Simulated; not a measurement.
What a change of settings does to a run on GdZn

The cell is COD entry 1522091, as deposited and not checked against the literature; nothing was relaxed. The listed cell was then made from it by scaling, straining or moving an atom.

First run: DFT, PBE, all-electron LAPW, scalar-relativistic.

Command: `dft run input.yaml --threads 1 --pin off --max-ram 3072MiB --backend cpu --events-out ev --progress --plain --runs-dir out` The run took 56 s on 1 thread of Arm Neoverse V1, on a shared host, peak memory 0.56 GiB.

```yaml
crystal:
  lattice:
    - [3.5937173892, 0.0, 0.0]
    - [0.0, 3.5937173892, 0.0]
    - [0.0, 0.0, 3.5937173892]
  atoms:
    - { symbol: Gd, position: [0.0, 0.0, 0.0], spin: 7.0 }
    - { symbol: Zn, position: [0.5, 0.5, 0.5] }
magnetization:
  spin_polarized: true
kpoints:
  mp_grid: { grid: [10, 10, 10] }
scf:
  occupations: { method: fermi_dirac, width: 0.05 }
hamiltonian:
  xc: pbe
  pseudopotentials: { kind: all_electron, lapw: { basis_error: 0.0005 } }
output:
  forces: true
  stress: true
  eigenvalues: true
```

Result: converged; pressure 0.60 GPa; moment 7.52 μB; 12 SCF iterations.

Semilocal functionals without a Hubbard term describe localised f shells poorly; where the shell is localised, the real material differs.

Spin–orbit coupling is left out, though it moves levels of the heavy atoms by tenths of an eV or more.

The input is then changed:

```diff
@@ -12,5 +12,7 @@
   mp_grid: { grid: [10, 10, 10] }
 scf:
-  occupations: { method: fermi_dirac, width: 0.05 }
+  occupations: { method: tetrahedron }
+  algorithm: density_mixing
+  lower_state_search: light
 hamiltonian:
   xc: pbe
```

Task: What does the second run give?

Result: It converged; energy at zero smearing -0.3 meV/atom from the first run; pressure 0.58 GPa; moment 7.48 μB; 18 SCF iterations.

The results part of its log:

```
SCF 1 converged in 18 iterations: F = -355567.022679 eV  dr2 = 4.14e-8
this state was not tested for a lower state beside it, because cold or Methfessel-Paxton smearing, or corrected tetrahedra, fill the levels in a way that the test cannot read (fill_not_monotonic; see scf.lower_state_search)
SCF converged after 18 iterations
Magnetization: 7.4826 μB (30.7413 up, 23.2587 down)
Absolute magnetization: 7.4930 μB (∫|ρ↑−ρ↓|)
Spin contamination: 0.0223 ħ² per cell (⟨S²⟩ above its minimum at these occupations)
Per-site moments (μB) at R_I (Å): [(7.248539766662656, 1.6181662917006285), (0.04547501091367323, 1.4940842149923126)]
Free energy (F): -355567.022679 eV
Harris-Foulkes:  -355567.022679 eV  (|F-HF|=1.90e-8)
Internal energy: -355567.022589 eV  (E = F + TS)
E sigma→0 (E₀):  -355567.022679 eV
Entropy (-TS):   -0.000090 eV (-0.045 meV/atom)
Fermi energy:    14.540190 eV
--- Per-component energies (eV) ---
  E_band       = -3291.502495
  E_kinetic    = 383146.368796
  E_xc         = -8755.254087
  E_electrostatic = -729958.137298  (all electrons and nuclei)
  E_smearing   = -0.000090  (= −TS)
  E_closure    = 0.000000  (closes the sum)
  E_atoms      = -355551.093719  (free atoms, spherical and without spin; not in F)
  Σ components = -355567.022679   (vs F -355567.022679, Δ=0.00e0)
  Basis errors (estimates in eV, not in F): energy 1.4e-4 per atom: plane waves 1.1e-4 (5.5e-5 summed), levels above the bands 0.0e0, relativity 1.3e-7, radial functions 3.5e-5, core shells 7.7e-8; eigenvalues (radial functions only) 1.9e-6; not estimated: angular momenta, meshes, grids; target (lapw.basis_error) 5.0e-4; muffin-tin radii Zn 1.494 Å, Gd 1.618 Å
--- Forces (eV/Å), atoms counted from 1 ---
  atom   1  Gd    -0.00000000     0.00000000    -0.00000000
  atom   2  Zn     0.00000000     0.00000000     0.00000000
  max |Σ_I F_I| component: 5.00e-30 eV/Å
--- Stress (GPa, compression-positive) ---
        0.575974       0.000000       0.000000
        0.000000       0.575974       0.000000
        0.000000       0.000000       0.575974
  P = ⅓ Tr σ = 0.5760 GPa (5.760 kbar)
--- Band table (eV; the first three rows and the last of 112) ---
  k-point 0 ↑: bands = ["-257.2811", "-257.2811", "-257.2811", "-128.8206", "-128.8206", "-128.8063", "-128.8063", "-128.8063", "-111.4091", "-65.5593", "-65.5593", "-65.5593", "-30.5350", "-7.7991", "-7.7991", "-7.7991", "7.4498", "7.4892", "7.4892", "7.6967", "7.6967", "7.6967", "10.0114", "10.0114", "10.0114", "10.0120", "10.0120", "10.0120", "10.0510", "14.0620", "14.0620", "18.8740", "18.8740", "18.8740", "19.4359", "19.4359", "19.4359"]
  k-point 1 ↑: bands = ["-257.2811", "-257.2811", "-257.2811", "-128.8206", "-128.8206", "-128.8063", "-128.8063", "-128.8063", "-111.4091", "-65.5593", "-65.5593", "-65.5593", "-30.5328", "-7.8411", "-7.7957", "-7.7957", "7.4948", "7.5081", "7.6072", "7.6935", "7.6935", "7.6973", "10.0024", "10.0111", "10.0138", "10.0138", "10.0171", "10.0171", "10.0518", "14.0767", "14.0981", "18.0260", "18.0260", "18.8874", "18.8898", "20.3667", "20.3667"]
  k-point 2 ↑: bands = ["-257.2811", "-257.2811", "-257.2811", "-128.8206", "-128.8206", "-128.8063", "-128.8063", "-128.8063", "-111.4091", "-65.5594", "-65.5593", "-65.5593", "-30.5272", "-7.9489", "-7.7867", "-7.7867", "7.5094", "7.5574", "7.6852", "7.6852", "7.6991", "8.0601", "9.9818", "10.0088", "10.0192", "10.0192", "10.0318", "10.0318", "10.0539", "13.8908", "14.1971", "17.0979", "17.0979", "18.2892", "18.9229", "21.5622", "21.5622"]
  k-point 55 ↓: bands = ["-251.3305", "-251.3305", "-251.3305", "-122.9197", "-122.9197", "-122.9197", "-122.9127", "-122.9127", "-111.3932", "-65.5448", "-65.5448", "-65.5448", "-27.3027", "-5.7869", "-5.7869", "-5.7869", "7.6445", "7.6445", "7.6445", "7.8444", "7.8444", "12.8847", "12.8847", "12.8847", "13.4353", "15.2186", "15.2186", "15.2186", "15.2976", "15.2976", "15.2976", "15.9471", "21.1583", "21.1583", "21.1583", "22.0310", "22.0310"]
```
